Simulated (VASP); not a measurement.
Crystal: SiO2 (Cristobalite).

```xyz
12
Lattice="4.9820 0.0000 0.0000 0.0000 4.9820 0.0000 0.0000 0.0000 6.9630" Properties=species:S:1:pos:R:3 pbc="T T T"
Si    3.9805    1.0015    5.2222
Si    3.4925    3.4925    3.4815
Si    1.0015    3.9805    1.7408
Si    1.4895    1.4895    0.0000
O     0.5155    1.1951    5.7227
O     1.2959    3.0065    0.5004
O     4.4665    3.7869    2.2412
O     3.6861    1.9755    3.9819
O     3.0065    1.2959    6.4626
O     3.7869    4.4665    4.7218
O     1.9755    3.6861    2.9811
O     1.1951    0.5155    1.2403
```

Base run:

* Program: VASP 6.6.1
* Functional: PBE
* Potentials or basis: VASP PAW PBE potentials, release 64 (Si, O)
* Cutoff: 520 eV
* k mesh: 6 × 6 × 4
* Occupations: fermi-dirac, width 0.05 eV
* Spin: no spin polarisation

Its results: band gap on the k mesh 5.76 eV, direct.

Task: The run is repeated on the same cell with these changes: functional from PBE to revPBE; further incar settings from ALGO = Normal; EDIFF = 1e-07; NBANDS = 44 to ALGO = Normal; EDIFF = 1e-06. What comes out?

Result: Band gap on the k mesh 5.99 eV, direct.

Caveats: the cell was measured hot, at 340 K.

Not every run made on this cell is shown here.

Wall times with 12 atoms in the input: PBE single point, 3.7 min on one MPI rank of Intel Xeon Platinum 8488C (Sapphire Rapids); revPBE band structure, 5.4 min on one MPI rank of Intel Xeon 6975P-C (Granite Rapids). Launch command: `mpirun -np 1 vasp_std > vasp.out`. Each time covers all that its run computed. The hosts were shared, so the times are rough.
